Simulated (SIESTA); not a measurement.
# CuNiAu under changes of volume

One of the cells (14.077 Å³/atom); the others are scaled copies at fixed shape and fractional positions:

```
CELL_PARAMETERS angstrom
2.76401 0.00000 0.00000
-1.38200 2.39370 0.00000
0.00000 0.00000 6.38297
ATOMIC_POSITIONS crystal
Au 0.33333 0.66667 0.99786
Cu 0.00000 0.00000 0.35092
Ni 0.66667 0.33333 0.65122
```

The cell comes from a database or a generator and needn't be the stable form of this composition.

| Quantity | Value |
| --- | --- |
| Program | SIESTA 5.4.2 |
| Functional | PBEsol |
| Potentials or basis | PseudoDojo 0.4 standard (PBEsol files) |
| Basis | DZP (energy shift 0.003 Ry; two zetas on semicore shells) |
| Grid cutoff | 800 Ry |
| Energy shift | 0.003 Ry |
| k mesh | 11 × 11 × 4 |
| Occupations | fermi-dirac, width 0.05 eV |
| Spin | collinear spin, ferromagnetic start |
| Starting moments | [0.0, 0.6, 1.0] μB |

```tsv
volume (Å³/atom)	energy over the lowest point (meV/atom)	pressure (GPa)	largest force (eV/Å)
12.973	?	?	?
13.249	0.00	-0.3	0.074
13.525	3.75	-3.7	0.065
14.077	27.91	-9.9	0.026
14.353	47.05	-12.0	0.029
14.629	69.99	-13.9	0.053
```

Task: What does the run at 12.973 Å³/atom give?

Result: Energy over the lowest point 2.72 meV/atom; pressure 3.7 GPa; largest force 0.103 eV/Å.

Worked out: A Birch-Murnaghan fit of order 3 (a polynomial in V^(-2/3)) to the other rows has its minimum at 13.23 Å³/atom, just outside them, with B0 = V·E''(V) = 187 GPa and B' = 5.4 at fixed shape and positions, which overstates the stiffness. It gives 2.92 meV/atom at 12.973 Å³/atom, against the run's 2.72, and -dE/dV = 3.8 GPa, against 3.7.

Energies are extrapolated to zero smearing.

Caveats: short orbitals over semicore shells can move pressures by several GPa; the basis of atomic orbitals isn't converged, which shifts pressures, moduli and gaps.

Cost: 6 timed runs behind this (PBEsol single point; inputs of 3 atoms) needed 4.2 to 6.7 min of wall time each (median 4.7 min), on one thread of Arm Neoverse V1. Launch command of the longest: `siesta < CuNiAu.fdf > CuNiAu.out 2>&1`. The hosts were shared, so the times are rough.
